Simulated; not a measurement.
## HfS under changes of volume

One of the cells (17.016 Å³/atom); the others are scaled copies at fixed shape and fractional positions:

```xyz
2
Lattice="3.3852 0.0000 0.0000 -1.6926 2.9317 0.0000 0.0000 0.0000 3.4292" Properties=species:S:1:pos:R:3 pbc="T T T"
Hf    0.0000    0.0000    0.0000
S     1.6926    0.9772    1.7146
```

The cell comes from a database or a generator and needn't be the stable form of this composition.

```yaml
Program: an electronic-structure code
Functional: LDA
Potentials_or_basis: built-in PAW
Cutoff: "420 eV (not typed: the program's choice for these potentials)"
k_mesh: 9 × 9 × 8
Occupations: fermi-dirac, width 0.05 eV
Spin: no spin polarisation
```

| volume (Å³/atom) | energy over the lowest point (meV/atom) | pressure (GPa) |
| --- | --- | --- |
| 15.995 | 2.51 | 3.1 |
| 16.336 | 0.00 | -0.7 |
| 16.676 | 5.14 | -4.1 |
| 17.016 | 17.11 | -7.1 |
| 17.357 | 35.19 | -9.8 |
| 17.697 | 58.74 | -12.3 |
| 18.037 | ? | ? |

Task: What does the run at 18.037 Å³/atom give?

Result: Energy over the lowest point 87.17 meV/atom; pressure -14.4 GPa.

Worked out: A Birch-Murnaghan fit of order 3 (a polynomial in V^(-2/3)) to the other rows has its minimum at 16.27 Å³/atom with B0 = V·E''(V) = 175 GPa and B' = 4.3 at fixed shape and positions, which overstates the stiffness. It gives 87.15 meV/atom at 18.037 Å³/atom, against the run's 87.17, and -dE/dV = -14.5 GPa, against -14.4.

Energies are extrapolated to zero smearing.

Caveats: the PAW data sets come from PBE, with cores solved anew for the run's functional, which leaves a small shift of forces and pressure.

Timing: 7 timed runs behind this (LDA single point; inputs of 2 atoms) needed 2 to 5.3 s of wall time each (median 3.9 s), on 2 threads of Arm Neoverse V1. Launch command: `dft run input.yaml --threads 2 --pin off --max-ram 5632MiB --backend cpu --events-out ev --progress --plain --runs-dir out`. The hosts were shared, so the times are rough. The program was a development build.
